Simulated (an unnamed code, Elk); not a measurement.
Deep levels in AgI

```
Ag I
1.0
     4.58000    0.00000    0.00000
     0.00000    4.58000    0.00000
     0.00000    0.00000    6.00000
Ag I
2 2
Direct
  0.00000 0.00000 0.00000
  0.50000 0.50000 0.00000
  0.50000 0.00000 0.30000
  0.00000 0.50000 0.70000
```

Atom numbers follow the list: Ag1, Ag2, I3, I4.

The cell is COD entry 1509387, as deposited and not checked against the literature; nothing was relaxed.

Computed with DFT, PBE, all-electron APW+lo, Dirac cores, scalar-relativistic bands (Elk 11.2.3 with local patches).

The runs use a Γ-centred 5×5×4 k mesh, Fermi–Dirac smearing of 0.0136 eV, R·Kmax = 8 on the mean sphere radius, lmax = 10, no spin polarisation; the unnamed code's LAPW agrees with Elk's plain run of this crystal within 0.15 eV in the gap (where the two part, Elk's levels and gaps are left out).

Levels are Kohn–Sham eigenvalues in eV below the valence-band top. Cores are solved by the Dirac equation on point nuclei, without Breit or QED terms; the bands are scalar-relativistic. These are initial-state values: measured binding energies are usually larger (except deep s levels of the heaviest atoms), while splittings and shifts carry over better.

I3 (sphere radius 2.54 bohr, 50.73 e inside): 1s 32955.6, 2s 5085.4, 2p1/2 4770.9, 2p3/2 4472.2, 3s 1022.05, 3p1/2 892.04, 3p3/2 835.82, 3d3/2 606.86, 3d5/2 595.04, 4s 174.89, 4p1/2 129.53, 4p3/2 118.59

(1) List the core levels of Ag1.

(2) What are the spin–orbit splittings of the core shells of I3?

Shifts from these values (positive: deeper below the valence-band top) under changes of the run:

| change | Ag1 1s (eV) | Ag1 3d5/2 (eV) | I3 1s (eV) | I3 4p3/2 (eV) |
| --- | --- | --- | --- | --- |
| volume scaled by 0.96 | +0.15 | +0.16 | +0.12 | +0.13 |
| volume scaled by 0.99 | +0.04 | +0.04 | +0.03 | +0.03 |
| volume scaled by 1.02 | -0.07 | -0.07 | -0.06 | -0.06 |
| volume scaled by 1.06 | -0.19 | -0.21 | -0.17 | -0.18 |
| volume scaled by 0.94 | +0.24 | +0.25 | +0.19 | +0.21 |
| volume scaled by 0.98 | +0.07 | +0.08 | +0.06 | +0.06 |
| volume scaled by 1.01 | -0.03 | -0.04 | -0.03 | -0.03 |
| volume scaled by 1.04 | -0.13 | -0.14 | -0.11 | -0.12 |

## Answers

(1) 1s 25311.9, 2s 3722.3, 2p1/2 3458.8, 2p3/2 3283.4, 3s 678.94, 3p1/2 574.11, 3p3/2 543.17, 3d3/2 357.65, 3d5/2 351.41.

(2) 2p 298.7 eV, 3p 56.2 eV, 3d 11.8 eV, 4p 10.9 eV.

Wall time of the runs with 4 atoms in the input: unnamed code, 39 s. They ran on one thread of Intel Xeon 6975P-C (Granite Rapids) or Intel Xeon Platinum 8488C (Sapphire Rapids), where recorded. Some hosts were shared, and the unnamed code was a development build.
